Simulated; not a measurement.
Set up this calculation, as the native input.

```yaml
Task: relaxation of cell and atoms
Functional: RPBE
Potentials_or_basis: built-in PAW
Cutoff: "420 eV (not typed: the program's choice for these potentials)"
k_mesh: 7 × 7 × 7
Occupations: fermi-dirac, width 0.05 eV
Spin: no spin polarisation
```

Crystal: HgTe (Coloradoite).

```
Hg Te
1.0
     0.00000    3.21450    3.21450
     3.21450    0.00000    3.21450
     3.21450    3.21450    0.00000
Hg Te
1 1
Direct
  0.00000 0.00000 0.00000
  0.75000 0.75000 0.75000
```

These files were run (other wordings do the same):

input.yaml

```yaml
crystal:
  lattice:
    - [0.0, 3.2145, 3.2145]
    - [3.2145, 0.0, 3.2145]
    - [3.2145, 3.2145, 0.0]
  atoms:
    - { symbol: Hg, position: [0.0, 0.0, 0.0] }
    - { symbol: Te, position: [0.75, 0.75, 0.75] }
hamiltonian:
  xc: rpbe
  pseudopotentials: { kind: paw }
kpoints:
  mp_grid: { grid: [7, 7, 7] }
scf:
  occupations: { method: fermi_dirac, width: 0.05 }
output:
  forces: true
  stress: true
relax:
  f_tol: 0.01
  max_steps: 40
  cell: { stress_tol: 0.05 }
```

Potentials or basis: built-in PAW.

Launch:

```console
$ dft run input.yaml --threads 2 --pin off --max-ram 5632MiB --backend cpu --events-out ev --progress --plain --runs-dir out
```

It gave:

| Property | Result |
| --- | --- |
| Relaxed volume | 38.59 Å³/atom |
| Relaxed cell | a = 4.779 Å, b = 4.779 Å, c = 4.779 Å, α = 60.00°, β = 60.00°, γ = 60.00° |
| Space group after relaxing (to 0.05 Å) | F-43m (No. 216) |
| Energy gained by relaxing | 90.3 meV/atom |
| Ionic steps | 5 |
| Pressure after relaxing | 0.0 GPa |

Caveat: the volume moved by over 15 %; the plane-wave basis is chosen anew once the cell has moved, so the energies of steps on either side of that aren't comparable; the volume moved by +16 % from the deposited cell, more than functionals usually miss; the PAW data sets come from PBE, with cores solved anew for the run's functional, which leaves a small shift of forces and pressure.

Wall time 32 s on 2 threads of Intel(R) Xeon(R) Processor @ 2.50GHz (Skylake/Cascade Lake), on a shared host, peak memory 0.4 GiB.
